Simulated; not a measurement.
All numbers below come from an electronic-structure code, DFT PBE, scalar-relativistic, plane waves, PAW. Settings: cutoff 420 eV, Γ-centred meshes spaced at most about 0.3 Å⁻¹, and about 0.25 Å⁻¹ or finer for metals (2π included), Gaussian smearing. No spin polarisation.

Each guess is relaxed in cell and atoms at zero pressure, on a coarse mesh first where it starts far from rest and then on a converged one. The steps can't lower the symmetry of the start, but it can rise. Energies are static (0 K, no zero-point motion).

Two unrelaxed guesses for WCl2:

A.

Space group P6/mmm (No. 191). a = 4.883 Å, b = 4.883 Å, c = 4.051 Å, α = 90.00°, β = 90.00°, γ = 120.00°
```json
{"atom": "W", "site": "1b", "symmetry": "6/mmm", "x": "0.0000", "y": "0.0000", "z": "0.5000"}
{"atom": "Cl", "site": "2d", "symmetry": "-6m2", "x": "0.3333", "y": "0.6667", "z": "0.5000"}
```

B.

Space group P4/nmm:1 (No. 129). a = 3.849 Å, b = 3.849 Å, c = 8.477 Å, α = 90.00°, β = 90.00°, γ = 90.00°
| atom | site | symmetry | x | y | z |
| --- | --- | --- | --- | --- | --- |
| W | 2c | 4mm | 0.0000 | 0.5000 | 0.7130 |
| Cl | 2a | -4m2 | 0.0000 | 0.0000 | 0.0000 |
| Cl | 2c | 4mm | 0.0000 | 0.5000 | 0.3654 |

Task: Which guess leads to the lower structure, and by how much?

Result: B ends lower, by 191 meV/atom. A: P6/mmm at 27.9 Å³/atom → P6/mmm at 17.5 Å³/atom; B: P4/nmm at 20.9 Å³/atom → P4/mmm at 20.1 Å³/atom. Counting Cl atoms around W (those within 1.25 times the shortest such distance or 1.15 times the sum of covalent radii; a plus sign parts nearer from farther groups), the end of A has W 6 and the end of B has W 2+4. End of A. Conventional cell: a = 4.561 Å, c = 2.920 Å. W has 6 Cl at 2.63 Å and 2 W at 2.92 Å; Cl has 3 Cl at 2.63 Å, 3 W at 2.63 Å and 2 Cl at 2.92 Å. End of B. Conventional cell: a = 3.608 Å, c = 4.629 Å. W is surrounded by 2 Cl at 2.31 Å and 4 Cl at 2.55 Å; Cl on its first site has 4 W at 2.55 Å; Cl on its second site is surrounded by 2 W at 2.31 Å.

Ends held by symmetry can be saddle points. Neither end is the lowest form computed: that has space group Cmce (No. 64), is reached from a Materials Project cell and lies 1.19 eV/atom below the better end. Even the lowest of the cells shown lies +0.41 eV/atom against the elements. These runs have no spin–orbit coupling, which can matter for W.

Some structure types and database cells were kept out of the candidates from the start, so a known form may be missing.
